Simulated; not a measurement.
**Energy ranking of ZnSnO3 structures**

Computed with DFT PBE, scalar-relativistic, plane waves, PAW. Settings: cutoff 420 eV, Γ-centred meshes spaced at most about 0.3 Å⁻¹, and about 0.25 Å⁻¹ or finer for metals (2π included), Gaussian smearing. No spin polarisation.

The zero of energy is the elements' standard structures at the same level (O₂ as a molecule); no fitted shifts are applied. The references include grey tin.

Temperature and zero-point effects are left out. The comparison covers the computed candidates alone. Kohn–Sham gaps at this level usually fall short of measured ones. The zero gap of R-3c at 12.0 Å³/atom, P4/mmm, P6mm may come from the functional, which often closes small gaps.

Invented guesses and database cells were relaxed alike, and ends that match in structure were merged. ΔE counts from the first row. Coordination counts O atoms around Sn and Zn (those within 1.25 times the shortest such distance or 1.15 times the sum of covalent radii; a plus sign parts nearer from farther groups; the shortest distance is added where it is long for a bond). The ends were matched against large subsets of the Crystallography Open Database and the Materials Project, so a missing match doesn't prove that a structure is unreported.

| # | reached from | type and space group | atoms | Å³/atom | coordination | ΔE (meV/atom) | gap on mesh (eV) | in databases |
| --- | --- | --- | --- | --- | --- | --- | --- | --- |
| 1 | a Materials Project cell | R3c (No. 161) | 10 | 11.7 | Zn 3+3, Sn 6 | 0 | 1.10 | Materials Project |
| 2 | a Materials Project cell | ilmenite, R-3 (No. 148) | 10 | 11.9 | Zn 3+3, Sn 6 | 13 | 1.35 | Materials Project |
| 3 | rhombohedral perovskite type (R-3c) | R-3c (No. 167) | 10 | 11.9 | Zn 3, Sn 6 | 15 | 1.06 | loose match only |
| 4 | calcite type (R-3c) | R-3c (No. 167) | 10 | 12.0 | Zn 6, Sn 3 | 256 | 0.00 | loose match only |
| 5 | random cell | P4/mmm (No. 123) | 5 | 11.8 | Zn 8 from 2.5 Å, Sn 2+4 | 523 | 0.00 | no match |
| 6 | random cell | P6mm (No. 183) | 5 | 15.8 | Zn 1+6, Sn 1 | 1383 | 0.00 | no match |
| 7 | random cell | P6/mmm (No. 191) | 5 | 19.2 | Zn 12 from 3.6 Å, Sn 6 | 1821 | 0.20 | no match |

The lowest: Space group R3c (No. 161), trigonal, a = 5.342 Å, c = 14.210 Å. Zn is surrounded by 3 O at 2.02 Å and 3 O at 2.36 Å; Sn has 6 O at 2.07–2.13 Å; O has 1 Zn at 2.02 Å, 2 Sn at 2.07–2.13 Å and 1 Zn at 2.36 Å. Its energy over the elements is −1.494 eV/atom. It lies below the elements, which doesn't yet make it stable against other compounds or structures. Materials Project cells can be hypothetical, and an observed structure of this formula, if there is one, may be missing.

Space group R3c:H (No. 161). a = 5.342 Å, b = 5.342 Å, c = 14.210 Å, α = 90.00°, β = 90.00°, γ = 120.00°
```
atom  site  symmetry       x       y       z
  Zn    6a        3.  0.6667  0.3333  0.0499
  Sn    6a        3.  0.6667  0.3333  0.3315
   O   18b         1  0.2978  0.9889  0.0956
```

The second: Space group R-3 (No. 148), trigonal, a = 5.372 Å, c = 14.278 Å. Around Zn lie 3 O at 2.05 Å and 3 O at 2.34 Å; Sn is surrounded by 6 O at 2.07–2.14 Å; O is surrounded by 1 Zn at 2.05 Å, 2 Sn at 2.07–2.14 Å and 1 Zn at 2.34 Å. Counting O atoms around Sn and Zn, the first and the second both have Zn 3+3, Sn 6. Shaken at random and relaxed again, row 1 came back. Cells without such a test can be saddle points.

```
Zn Sn O
1.0
     2.68581    1.55065    4.75938
    -2.68581    1.55065    4.75938
     0.00000   -3.10131    4.75938
Zn Sn O
2 2 6
Direct
  0.63364 0.63364 0.63364
  0.36636 0.36636 0.36636
  0.84983 0.84983 0.84983
  0.15017 0.15017 0.15017
  0.55453 0.94945 0.24022
  0.94945 0.24022 0.55453
  0.24022 0.55453 0.94945
  0.44547 0.05055 0.75978
  0.75978 0.44547 0.05055
  0.05055 0.75978 0.44547
```

Some candidate types were left out of the draw beforehand, so a known form may be missing.
